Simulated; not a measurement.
## ZnS2: balancing the decomposition

Theory: DFT PBE, scalar-relativistic, plane waves, PAW. All cells share a 420 eV cutoff and Γ-centred k meshes spaced about 0.3 Å⁻¹ or finer (0.25 for metals, 2π included). No spin polarisation.

Formation energies are uncorrected and refer to the elements' standard structures at the same level.

These are static total energies at zero pressure. The reference form of S is held partly by dispersion forces, which this level lacks.

A trial structure of ZnS2 (reached from: a cell proposed by chemical analogy; relaxed: space group Pa-3 (No. 205), a = 5.999 Å) has a formation energy of -0.373 eV/atom. It holds S–S pairs (shortest 2.09 Å). At its composition the lowest mixture among the elements and 2 reference phases computed alike (others may be missing) consists of these:

| phase | source | ΔE_f (eV/atom) |
| --- | --- | --- |
| S (solid) | element | -0.001 |
| ZnS (F-43m) | COD | -0.822 |

The lowest database cell of S (-0.001) lies slightly below the reference, hence the non-zero entry.

Question: Write the balanced decomposition and find its energy per atom, per formula unit and per mole of formula units.

Answer: Balancing Zn and S gives ZnS2 → S + ZnS. The left side holds 3 atoms, and the products take 1/3 (S) and 2/3 (ZnS) of them. The mixture therefore lies at 1/3 × (-0.001) + 2/3 × (-0.822) = -0.548 eV/atom. The reaction energy is -0.548 − (-0.373) = -0.175 eV/atom. Times 3 atoms that is -0.525 eV per ZnS2, and times 96.485 it is -51 kJ per mole of ZnS2. Decomposition is downhill, so the trial structure is unstable against this mixture.
